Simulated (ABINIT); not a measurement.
An input for ABINIT 10.8.3 (patched build) (TmH2):

File run.abi:

```
# Datasets
ndtset 2

# Pseudopotentials
pp_dirpath "./"
pseudos "Tm.GGA_PBE-JTH.xml, H.GGA_PBE-JTH.xml"

# Structure
acell 6.97819182 6.97819182 6.97819182
rprim
     0.0000000000     0.7071067812     0.7071067812
     0.7071067812     0.0000000000     0.7071067812
     0.7071067812     0.7071067812     0.0000000000
ntypat 2
znucl 69 1
natom 3
typat 1 2 2
chkprim 0
chksymtnons 0
tolsym 1.0e-6
xred
            0.0            0.0            0.0
            3/4            3/4            3/4
            1/4            1/4            1/4

# Plane-wave basis
ecut 517.016339 eV
pawecutdg 19.0
pawxcdev 0

# k points
ngkpt 4 4 4
nshiftk 4
shiftk
     0.5000000000     0.5000000000     0.5000000000
     0.5000000000     0.0000000000     0.0000000000
     0.0000000000     0.5000000000     0.0000000000
     0.0000000000     0.0000000000     0.5000000000

# Exchange and correlation
ixc -116133

# Bands and occupations
nband 24
occopt 3
tsmear 0.05 eV

# Spin
nsppol 2
spinat
     0.0000000000     0.0000000000     2.0000000000
     0.0000000000     0.0000000000     0.0000000000
     0.0000000000     0.0000000000     0.0000000000

# SCF cycle
nstep 80
diemixmag 0.5

# Output
prteig 0
prtebands 0
prtwf 0
prtden 0
prtpot 0

# Dataset 1: ground state
kptopt1 1
tolvrs1 1.0e-11
prtwf1 1
tolwfr1 1.0e-14
nbdbuf1 4
nline1 6

# Dataset 2: response at q = 0 to atomic displacements
rfphon2 1
rfatpol2 1 3
rfdir2 1 1 1
getwfk2 1
kptopt2 2
nqpt2 1
qpt2 0.0 0.0 0.0
tolvrs2 1.0e-11
```

Potentials or basis: JTH PAW PBE v2.0.

Run with:

```sh
$ abinit run.abi > log 2>&1
```

**Question.** Does this run start?

**Answer.** The run stopped without a result. It printed:

run.abo:

```text
.Version 10.8.3 of ABINIT
 DATASET    1 : space group Fm -3 m (#225); Bravais cF (face-center cubic)
================================================================================
 Values of the parameters that define the memory need for DATASET  1.
     intxc =       0    ionmov =       0      iscf =      17    lmnmax =      32
     lnmax =       8     mgfft =      30  mpssoang =       4    mqgrid =    3001
     natom =       3  nloc_mem =       2    nspden =       2   nspinor =       1
    nsppol =       2      nsym =      48    n1xccc =       1    ntypat =       2
    occopt =       3   xclevel =       2
       mpw =         959          nfft =       27000          nkpt =          10
[... 299 lines left out ...]

 chkinp: Checking input parameters for consistency, jdtset=   1.

 chkdpr: ERROR -
  Context : the value of the variable pawecutdg>=ecut is   0.
  The value of the input variable pawecutdg is  1.900000000000E+01,
  while it must be larger or equal to  1.900000001199E+01.
  Action: you should change the input variables pawecutdg or pawecutdg>=ecut.

 chkinp: Checking input parameters for consistency, jdtset=   2.

 chkdpr: ERROR -
  Context : the value of the variable pawecutdg>=ecut is   0.
  The value of the input variable pawecutdg is  1.900000000000E+01,
  while it must be larger or equal to  1.900000001199E+01.
  Action: you should change the input variables pawecutdg or pawecutdg>=ecut.

--- !ERROR
message: |
    Checking consistency of input data against itself gave 2 inconsistencies.
    The details of the problems can be FOUND ABOVE (or in output or log file), in an earlier WARNING.
    In parallel, the details might not even be printed there. Then, try running in sequential to see the details.
    Also, try to run abinit in sequential in dry-run mode with e.g., `abinit INPUT -d` to detect problems in the INPUT.
...
```

Timing: the PBEsol phonon run behind this lasted 0.19 s of wall time on one thread of Arm Neoverse V1. The host was shared, so the time is rough.
